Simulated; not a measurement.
The system is NiS.

```
Ni S
1.0
     3.42500    0.00000    0.00000
    -1.71250    2.96614    0.00000
     0.00000    0.00000    5.34000
Ni S
2 2
Direct
  0.00000 0.00000 0.50000
  0.00000 0.00000 0.00000
  0.66667 0.33333 0.75000
  0.33333 0.66667 0.25000
```

- Program: an electronic-structure code
- Task: relaxation of cell and atoms
- Functional: BLYP
- Potentials or basis: built-in PAW
- Cutoff: 420 eV (not typed: the program's choice for these potentials)
- k mesh: 9 × 9 × 5
- Occupations: fermi-dirac, width 0.05 eV
- Spin: collinear spin, ferromagnetic start
- Starting moments: [1.0, 1.0, 0.0, 0.0] μB

At the start: volume 13.56 Å³/atom.

How do energy, volume and symmetry change on relaxing?

It ends after 6 steps and the volume is 14.38 Å³/atom (+6.0 %); space group P6_3/mmc (No. 194, to 0.05 Å); moment 0.00 μB per cell.

The path:
| step | energy change (eV) | largest force (eV/Å) | volume (Å³) |
| --- | --- | --- | --- |
| 1 | 0.0000 | 0.0000 | 54.25 |
| 2 | -0.0652 | 0.0000 | 55.98 |
| 3 | -0.0801 | 0.0000 | 57.30 |
| 4 | -0.0804 | 0.0000 | 57.49 |
| 5 | -0.0804 | 0.0000 | 57.51 |
| 6 | -0.0811 | 0.0000 | 57.51 |

Final structure:
```
CELL_PARAMETERS angstrom
3.52360 0.00000 0.00000
-1.76180 3.05153 0.00000
0.00000 0.00000 5.34836
ATOMIC_POSITIONS crystal
Ni 0.00000 0.00000 0.50000
Ni 0.00000 0.00000 0.00000
S 0.66667 0.33333 0.75000
S 0.33333 0.66667 0.25000
```

Caveat: the plane-wave basis is chosen anew once the cell has moved, so the energies of steps on either side of that aren't comparable; the PAW data sets come from PBE, with cores solved anew for the run's functional, which leaves a small shift of forces and pressure; the starting moments weren't kept.

The BLYP cell relaxation behind this (4 atoms in its input) took 48 s of wall time on 2 threads of Intel Xeon at 2.5 GHz (Skylake/Cascade Lake), with a peak memory of 0.45 GiB. Command: `dft run input.yaml --threads 2 --pin off --max-ram 5632MiB --backend cpu --events-out ev --progress --plain --runs-dir out`. The host was shared, and the program was a development build.
